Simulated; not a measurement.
# CrB2 (P6/mmm): notebook, part 2 of 2

The steps go on from the part before.

## 4. Projected density of states, PBEsol+U, collinear spin, ferromagnetic start

Contents of input.yaml:

```yaml
crystal:
  lattice:
    - [2.97, 0.0, 0.0]
    - [-1.485, 2.5720954492, 0.0]
    - [0.0, 0.0, 3.07]
  atoms:
    - { symbol: Cr, position: [0.0, 0.0, 0.0], spin: 3.0 }
    - { symbol: B, position: [0.6666666667, 0.3333333333, 0.5] }
    - { symbol: B, position: [0.3333333333, 0.6666666667, 0.5] }
hamiltonian:
  xc: pbesol
  pseudopotentials: { kind: paw }
  hubbard: { sites: [{ species: Cr, l: d, u_eff: 2.0 }] }
magnetization:
  spin_polarized: true
kpoints:
  mp_grid: { grid: [10, 10, 9] }
scf:
  occupations: { method: fermi_dirac, width: 0.05 }
  n_extra_bands: 7
output:
  forces: true
  stress: true
  eigenvalues: true
  dos: { projected: true, de: 0.05, nscf_kmesh: { grid: [15, 15, 14] } }
```

Command:

```console
> dft run input.yaml --threads 2 --pin off --max-ram 5632MiB --backend cpu --events-out ev --progress --plain --runs-dir out
```

It took 51 s on 2 threads of Arm Neoverse V2, shared host; peak memory 0.6 GiB.

It converged, with:

```
Free energy                          : -3653.6123 eV
Pressure                             : 0.9 GPa
Band gap on the k mesh               : none (metal or under the smearing width)
Net moment                           : 2.15 μB per cell
Absolute moment                      : 2.51 μB per cell
Site moments                         : Cr +2.12; B -0.06 μB
Density of states at the Fermi level : 0.83 states/eV per cell
```

Stress tensor (GPa, compression positive):
```
 2.22  0.00  0.00
 0.00  2.22  0.00
 0.00  0.00 -1.70
```

Levels at points of the mesh, in eV from the Fermi level:
Spin up:
```tsv
k point	band 7	band 8	band 9	band 10	band 11	band 12	band 13	band 14	band 15	band 16
(0.00, 0.00, 0.00)	-3.95	-3.95	-2.38	-0.48	-0.48	2.15	2.15	5.57	5.57	7.70
(0.00, -0.50, 0.00)	-4.38	-3.93	-3.64	-0.84	-0.54	-0.09	3.82	5.96	7.50	7.71
```
Spin down:
```tsv
k point	band 6	band 7	band 8	band 9	band 10	band 11	band 12	band 13
(0.00, 0.00, 0.00)	-2.63	-2.63	-2.41	-1.28	1.78	1.78	3.95	3.95
(0.00, -0.50, 0.00)	-9.88	-3.69	-2.85	-1.65	1.34	2.82	3.40	3.72
```

States per cell in windows of 1 eV (zero at the Fermi level; states under -8 eV left out):
```csv
from (eV),up,down,Cr 3d up,Cr 3d down,B 2p up,B 2p down,B 2s up,B 2s down
-8.0,0.33,0.29,0.07,0.04,0.20,0.19,0.05,0.06
-7.0,0.41,0.36,0.11,0.05,0.26,0.26,0.03,0.04
-6.0,0.65,0.43,0.22,0.07,0.38,0.32,0.03,0.03
-5.0,0.92,0.63,0.45,0.11,0.43,0.48,0.01,0.02
-4.0,0.97,0.67,0.59,0.17,0.37,0.48,0.00,0.01
-3.0,0.38,0.58,0.28,0.25,0.09,0.32,0.00,0.00
-2.0,0.90,0.36,0.79,0.24,0.10,0.11,0.00,0.00
-1.0,1.14,0.36,0.97,0.28,0.15,0.06,0.01,0.00
0.0,0.47,0.25,0.30,0.22,0.15,0.04,0.01,0.00
1.0,0.72,0.60,0.42,0.52,0.25,0.07,0.05,0.00
2.0,0.51,1.34,0.28,1.12,0.16,0.17,0.06,0.03
3.0,0.33,1.29,0.10,1.01,0.17,0.21,0.02,0.06
4.0,0.26,0.52,0.06,0.30,0.16,0.14,0.01,0.05
5.0,0.27,0.39,0.05,0.16,0.19,0.17,0.01,0.02
6.0,0.38,0.46,0.02,0.11,0.23,0.26,0.06,0.03
7.0,0.68,0.48,0.03,0.05,0.28,0.26,0.22,0.09
```

Eigenvalues of the final occupation matrices:
```csv
site,spin,trace,eigenvalues
site 1,1,3.70,0.54 0.54 0.82 0.82 0.98
site 1,2,1.32,0.21 0.27 0.27 0.28 0.28
```

Caveat: the magnetic or orbital state may not be the lowest; a cell with one magnetic atom can't hold antiferromagnetic order, which such compounds often take; the PAW data sets come from PBE, with cores solved anew for the run's functional, which leaves a small shift of forces and pressure; the U is typed as a test and isn't derived for this compound.

## 5. Projected density of states, PBEsol+U, collinear spin, ferromagnetic start

input.yaml: that of step 4 with these lines changed.

```diff
@@ -12,3 +12,3 @@
   pseudopotentials: { kind: paw }
-  hubbard: { sites: [{ species: Cr, l: d, u_eff: 2.0 }] }
+  hubbard: { sites: [{ species: Cr, l: d, u_eff: 3.0 }] }
 magnetization:
```

Command:

```console
> dft run input.yaml --threads 2 --pin off --max-ram 5632MiB --backend cpu --events-out ev --progress --plain --runs-dir out
```

Wall time 43 s (2 threads of Arm Neoverse V2, shared host); peak memory 0.6 GiB.

It converged, with:

```
Free energy                          : -3652.7538 eV
Pressure                             : 5.4 GPa
Band gap on the k mesh               : none (metal or under the smearing width)
Net moment                           : 2.33 μB per cell
Absolute moment                      : 2.81 μB per cell
Site moments                         : Cr +2.33; B -0.07 μB
Density of states at the Fermi level : 0.73 states/eV per cell
```

Stress tensor (GPa, compression positive):
```
5.77 0.00 0.00
0.00 5.77 0.00
0.00 0.00 4.77
```

Levels at points of the mesh, in eV from the Fermi level:
Spin up:
| k point | band 8 | band 9 | band 10 | band 11 | band 12 | band 13 | band 14 | band 15 |
| --- | --- | --- | --- | --- | --- | --- | --- | --- |
| (0.00, 0.00, 0.00) | -4.20 | -2.30 | -0.58 | -0.58 | 2.07 | 2.07 | 5.63 | 5.63 |
| (0.00, -0.50, 0.00) | -3.96 | -3.55 | -0.96 | -0.94 | -0.46 | 3.90 | 5.98 | 7.53 |
Spin down:
| k point | band 5 | band 6 | band 7 | band 8 | band 9 | band 10 | band 11 | band 12 | band 13 | band 14 |
| --- | --- | --- | --- | --- | --- | --- | --- | --- | --- | --- |
| (0.00, 0.00, 0.00) | -14.23 | -2.43 | -2.43 | -2.37 | -0.82 | 2.27 | 2.27 | 4.36 | 4.36 | 5.73 |
| (0.00, -0.50, 0.00) | -9.86 | -9.78 | -3.65 | -2.59 | -1.22 | 1.82 | 3.39 | 3.76 | 3.91 | 7.34 |

States per cell in windows of 0.5 eV (zero at the Fermi level; states under -8 eV left out):
| from (eV) | up | down | Cr 3d up | Cr 3d down | B 2p up | B 2p down | B 2s up | B 2s down |
| --- | --- | --- | --- | --- | --- | --- | --- | --- |
| -8.0 | 0.17 | 0.15 | 0.04 | 0.02 | 0.10 | 0.09 | 0.03 | 0.03 |
| -7.5 | 0.18 | 0.14 | 0.05 | 0.02 | 0.10 | 0.09 | 0.02 | 0.02 |
| -7.0 | 0.22 | 0.16 | 0.06 | 0.02 | 0.13 | 0.11 | 0.02 | 0.02 |
| -6.5 | 0.22 | 0.20 | 0.07 | 0.03 | 0.13 | 0.15 | 0.01 | 0.02 |
| -6.0 | 0.33 | 0.20 | 0.13 | 0.03 | 0.18 | 0.15 | 0.01 | 0.02 |
| -5.5 | 0.50 | 0.23 | 0.26 | 0.04 | 0.22 | 0.17 | 0.01 | 0.02 |
| -5.0 | 0.39 | 0.29 | 0.22 | 0.05 | 0.16 | 0.22 | 0.01 | 0.01 |
| -4.5 | 0.60 | 0.34 | 0.31 | 0.05 | 0.28 | 0.26 | 0.00 | 0.01 |
| -4.0 | 0.50 | 0.32 | 0.32 | 0.06 | 0.18 | 0.25 | 0.00 | 0.01 |
| -3.5 | 0.32 | 0.30 | 0.22 | 0.08 | 0.10 | 0.21 | 0.00 | 0.00 |
| -3.0 | 0.18 | 0.38 | 0.13 | 0.14 | 0.05 | 0.24 | 0.00 | 0.00 |
| -2.5 | 0.15 | 0.20 | 0.13 | 0.09 | 0.02 | 0.11 | 0.00 | 0.00 |
| -2.0 | 0.69 | 0.14 | 0.59 | 0.08 | 0.09 | 0.07 | 0.00 | 0.00 |
| -1.5 | 0.52 | 0.16 | 0.45 | 0.10 | 0.06 | 0.05 | 0.01 | 0.00 |
| -1.0 | 0.61 | 0.20 | 0.50 | 0.15 | 0.09 | 0.04 | 0.01 | 0.00 |
| -0.5 | 0.24 | 0.19 | 0.17 | 0.14 | 0.07 | 0.03 | 0.00 | 0.00 |
| 0.0 | 0.19 | 0.11 | 0.11 | 0.09 | 0.07 | 0.02 | 0.01 | 0.00 |
| 0.5 | 0.26 | 0.09 | 0.15 | 0.07 | 0.10 | 0.02 | 0.01 | 0.00 |
| 1.0 | 0.38 | 0.21 | 0.21 | 0.18 | 0.14 | 0.03 | 0.03 | 0.00 |
| 1.5 | 0.29 | 0.31 | 0.16 | 0.27 | 0.09 | 0.03 | 0.03 | 0.00 |
| 2.0 | 0.33 | 0.34 | 0.19 | 0.28 | 0.10 | 0.05 | 0.04 | 0.00 |
| 2.5 | 0.14 | 0.57 | 0.06 | 0.46 | 0.06 | 0.08 | 0.01 | 0.01 |
| 3.0 | 0.17 | 0.96 | 0.05 | 0.82 | 0.09 | 0.11 | 0.01 | 0.02 |
| 3.5 | 0.15 | 0.79 | 0.04 | 0.64 | 0.09 | 0.11 | 0.01 | 0.03 |
| 4.0 | 0.13 | 0.36 | 0.03 | 0.23 | 0.08 | 0.08 | 0.00 | 0.03 |
| 4.5 | 0.12 | 0.30 | 0.02 | 0.18 | 0.08 | 0.07 | 0.00 | 0.03 |
| 5.0 | 0.12 | 0.19 | 0.02 | 0.09 | 0.08 | 0.06 | 0.00 | 0.01 |
| 5.5 | 0.15 | 0.21 | 0.02 | 0.09 | 0.11 | 0.08 | 0.01 | 0.01 |
| 6.0 | 0.16 | 0.21 | 0.01 | 0.07 | 0.11 | 0.11 | 0.02 | 0.01 |
| 6.5 | 0.23 | 0.27 | 0.01 | 0.07 | 0.13 | 0.15 | 0.05 | 0.02 |
| 7.0 | 0.31 | 0.33 | 0.01 | 0.05 | 0.13 | 0.20 | 0.10 | 0.04 |
| 7.5 | 0.38 | 0.17 | 0.01 | 0.02 | 0.15 | 0.06 | 0.13 | 0.05 |

Eigenvalues of the final occupation matrices:
```
  site  spin  trace               eigenvalues
site 1     1   3.81  0.56 0.56 0.86 0.86 0.99
site 1     2   1.18  0.18 0.24 0.24 0.26 0.26
```

Caveat: the magnetic or orbital state may not be the lowest; a cell with one magnetic atom can't hold antiferromagnetic order, which such compounds often take; the PAW data sets come from PBE, with cores solved anew for the run's functional, which leaves a small shift of forces and pressure; the U is typed as a test and isn't derived for this compound.

## 6. Summary

| level | U | hubbard projectors | double counting | gap on the mesh (eV) | pressure (GPa) | moment (μB) |
| --- | --- | --- | --- | --- | --- | --- |
| PBEsol | - | - | - | none | -11.3 | 1.15 |
| PBEsol+U | Cr d U = 1 eV | ortho-atomic (the default) | fll (the default) | none | -4.1 | 1.88 |
| PBEsol+U | Cr d U = 2 eV | ortho-atomic (the default) | fll (the default) | none | 0.9 | 2.15 |
| PBEsol+U | Cr d U = 3 eV | ortho-atomic (the default) | fll (the default) | none | 5.4 | 2.33 |

Alike in all rows: task projected density of states; potentials or basis built-in PAW; spin collinear, ferromagnetic start; cell as given; k mesh 10 × 10 × 9; cutoff (eV) 420; smearing fermi-dirac 0.05 eV.

Every run on the cell as given and a fine mesh finds a metal. The pressure there spans -11.3 GPa (PBEsol) to 5.4 GPa (PBEsol+U); a positive pressure means that this level wants a larger cell, a negative one a smaller.

Caveats: a cell with one magnetic atom can't hold antiferromagnetic order, which such compounds often take; the PAW data sets come from PBE, with cores solved anew for the run's functional, which leaves a small shift of forces and pressure; the magnetic or orbital state may not be the lowest (some runs); the U is typed as a test and isn't derived for this compound (some runs).

Total energies depend on the potentials used, so only differences within one code and one set of settings carry meaning.
